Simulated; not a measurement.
## GaSe: computed properties

Computed with DFT PBE+D3(BJ), scalar-relativistic, plane waves, PAW.

Cutoff 420 eV; k points 12×12×12 on the computed 4-atom cell (Γ-centred); Gaussian smearing, width 0.02 eV; no spin polarisation.

The structure is relaxed at this level of theory with its symmetry kept.

```xyz
4
Lattice="1.8861 1.0890 7.9355 -1.8861 1.0890 7.9355 0.0000 -2.1779 7.9355" Properties=species:S:1:pos:R:3 pbc="T T T"
Ga    0.0000    0.0000   22.5802
Ga    0.0000    0.0000    1.2173
Se    0.0000    0.0000    5.5343
Se    0.0000    0.0000   10.3298
```

Question: Kohn–Sham band gap?

Answer: 0.81 eV.

Question: Löwdin character of the top 1 eV of the valence band?

Answer: Se 4p 68 %, Ga 4p 21 %.

Question: Löwdin character of the lowest 1 eV of the conduction band?

Answer: Ga 4p 35 %, Se 4p 31 %, Ga 4s 21 %, unprojected 7 %.

Question: Bader charges (e)?

Answer: Ga (1 in the cell) 0.67, Ga (1 in the cell) 0.67, Se (1 in the cell) -0.67, Se (1 in the cell) -0.67.

Time and hardware: a run of the PBE+D3(BJ) single point behind this (4 atoms in its input) took 4.8 min on one thread of Arm Neoverse V2, with a peak memory of 1.3 GiB. The host was shared with other jobs. The program was a development build.
